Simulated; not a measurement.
## GaSb (F-43m), an elastic constant from a strain scan

These are results of DFT PBE, scalar-relativistic, plane waves, PAW, not measurements. Cutoff 420 eV, Γ-centred 16×16×16 k-points, Gaussian smearing of 0.15 eV. Spin–orbit coupling is left out, which matters for the heavy elements here. No spin polarisation. Energies are free energies at this smearing, counted from the undisturbed cell; pressure is positive in compression.

Zero of the scan (relaxed at this level):

```xyz
2
Lattice="0.0000 3.1069 3.1069 3.1069 0.0000 3.1069 3.1069 3.1069 0.0000" Properties=species:S:1:pos:R:3 pbc="T T T"
Ga    0.0000    0.0000    0.0000
Sb    4.6604    4.6604    4.6604
```

The cell is strained by ε times the Voigt pattern (1, 1, 0, 0, 0, 0) (xx, yy, zz, yz, xz, xy; engineering shear) with fractional coordinates fixed. The cell holds 2 atoms in V0 = 59.98 Å³. The stress column is τ = (1/V0) dE/dε, got from the stress tensor σ (compression positive) at each point as −det(1 + εP) σ : P(1 + εP)⁻¹, with P the pattern as a tensor.

| ε | ΔE (meV/atom) | τ (GPa) |
| --- | --- | --- |
| -0.0400 | 34.439 | -9.702 |
| -0.0300 | 18.848 | -6.989 |
| -0.0200 | 8.147 | -4.474 |
| -0.0100 | 1.978 | -2.145 |
| 0.0000 | 0.000 | 0.006 |
| 0.0100 | 1.894 | 1.991 |
| 0.0200 | 7.351 | 3.817 |
| 0.0300 | 16.087 | 5.495 |
| 0.0350 | 21.600 | 6.281 |
| 0.0400 | ? | ? |

Q: Which combination of elastic constants does this scan measure, and how large is it?

A: For small ε, τ = τ0 + Kε with K = pᵀCp, which for this pattern is 2(C11 + C12) in the cubic axes. The parabola through τ at ε = -0.0100, 0 and 0.0100 has slope K = 207 GPa at zero. The energies per cell, E = NΔE, of the same two points give K = 2[E(ε₊)/ε₊ − E(ε₋)/ε₋]/[(ε₊ − ε₋)V0] = 207 GPa, in agreement.

Q: Predict the withheld row at ε = 0.0400 from the harmonic law, and compare.

A: ΔE = V0(τ0 ε + Kε²/2)/N = 31.017 meV/atom and τ = 8.28 GPa. The calculation gives 27.833 meV/atom and 7.03 GPa: the energy lies 10 % below the harmonic value, as bonds soften when stretched.

The gap closes along the scan, which can put kinks into the curve.

Cost: 10 runs of about 2.6 core-minutes in all, on Intel Xeon 6975P-C (Granite Rapids) (shared hosts).